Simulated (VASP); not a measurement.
# Results of a VASP single-point calculation on ZnCdS₂ (strained database structure)

POSCAR

```
Zn Cd S
 1.0000000000000000
     3.7449879626000002    0.0000000000000000    0.0000000000000000
     0.0000000000000000    3.7449879626000002    0.0000000000000000
     0.0000000000000000    0.0000000000000000    5.3953183658999997
 Zn  Cd  S
   1   1   2
Cartesian
  0.0000000000000000  0.0000000000000000  2.6976591829500003
  1.8724939813000001  1.8724939813000001  0.0000000000000000
  1.8724939813000001  0.0000000000000000  1.4980557051954326
  0.0000000000000000  1.8724939813000001  3.8972626607045688
```

```yaml
gap_between_bands_v_and_c: 2.46 eV
least_direct_gap: 2.46 eV
largest_force: 0.06 eV/Å
```

Band v is the last that the valence electrons fill when counted band by band, and c is the next. Levels in eV from the top of v:

```
point    v−1      v     c   c+1
    Γ   0.00   0.00  2.46  3.62
    X  -1.46  -0.87  4.92  5.81
    M  -2.75  -2.64  3.38  3.38
    Z  -1.18  -1.18  4.27  4.73
    R  -1.07  -0.80  3.63  3.83
    A  -3.36  -3.08  5.79  5.79
```

Task: Which of these levels of theory gave these results?
A. PBE
B. PBE0
C. r²SCAN
D. PBEsol
E. PBE with spin–orbit coupling
F. LDA
G. HSE06

Result: C.

The INCAR was:

```
ISIF = 2
ISMEAR = 0
PREC = Accurate
LCHARG = .FALSE.
NELM = 120
ALGO = Normal
NBANDS = 26
LREAL = .FALSE.
ENCUT = 520
METAGGA = R2SCAN
EDIFF = 1E-7
LWAVE = .FALSE.
IBRION = -1
LASPH = .TRUE.
NSW = 0
SIGMA = 0.01
```

The r2SCAN single point behind this (4 atoms in its input) took 2.5 min of wall time on one MPI rank of Intel Xeon Platinum 8488C. Launch command: `mpirun -np 1 vasp_std`. The host was shared with other jobs.
